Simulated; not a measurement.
# ZnCdS2: the cost of one run

Method: DFT PBE, scalar-relativistic, plane waves, PAW.

## (1) Starting point

The structure is tetragonal, space group P-4m2 (No. 115). The conventional cell has a = 3.954 Å, b = 3.954 Å, c = 5.719 Å, α = 90.00°, β = 90.00°, γ = 90.00°. Around Zn (site symmetry -4m2) lie 4 S at 2.35 Å. Cd (site symmetry -4m2) has 4 S at 2.53 Å in its first shell of neighbours. S (site symmetry 2mm) is surrounded by 2 Zn at 2.35 Å and 2 Cd at 2.53 Å.

Coordinates:

```xyz
4
Lattice="3.9544 0.0000 0.0000 0.0000 3.9544 0.0000 0.0000 0.0000 5.7191" Properties=species:S:1:pos:R:3 pbc="T T T"
Zn    0.0000    0.0000    2.8596
Cd    1.9772    1.9772    0.0000
S     1.9772    0.0000    1.5809
S     0.0000    1.9772    4.1382
```

This is candidate A: structure listed in a database for this formula (P-4m2, No. 115).

(A quick probe on a coarse mesh, which set the mesh and smearing, is not shown.)

## (3) Full relaxation (candidate A)

File input.yaml:

```yaml
crystal:
  lattice:
    - [3.95435425, 0.0, 0.0]
    - [0.0, 3.95435425, 0.0]
    - [0.0, 0.0, 5.71911689]
  atoms:
    - { symbol: Zn, position: [0.0, 0.0, 0.5] }
    - { symbol: Cd, position: [0.5, 0.5, 0.0] }
    - { symbol: S, position: [0.5, 0.0, 0.27642094] }
    - { symbol: S, position: [0.0, 0.5, 0.72357906] }
basis:
  ecutwfc: 420
kpoints:
  mp_grid: { grid: [8, 8, 6] }
hamiltonian:
  xc: pbe
scf:
  occupations: { method: gaussian, width: 0.02 }
output:
  forces: true
  stress: true
  eigenvalues: true
relax:
  adjacent_minimum: "off"
  f_tol: 0.01
  max_steps: 80
  cell: { stress_tol: 0.05 }
```

Started as:

```sh
> dft run input.yaml --threads 1 --pin off --max-ram 2560MiB --backend cpu --events-out ev --progress --plain --runs-dir out
```

**Question.** How long does this run take on 1 thread of Arm Neoverse V1, shared host, and how much memory does it need?

About 73 s, with a peak of 0.41 GiB.
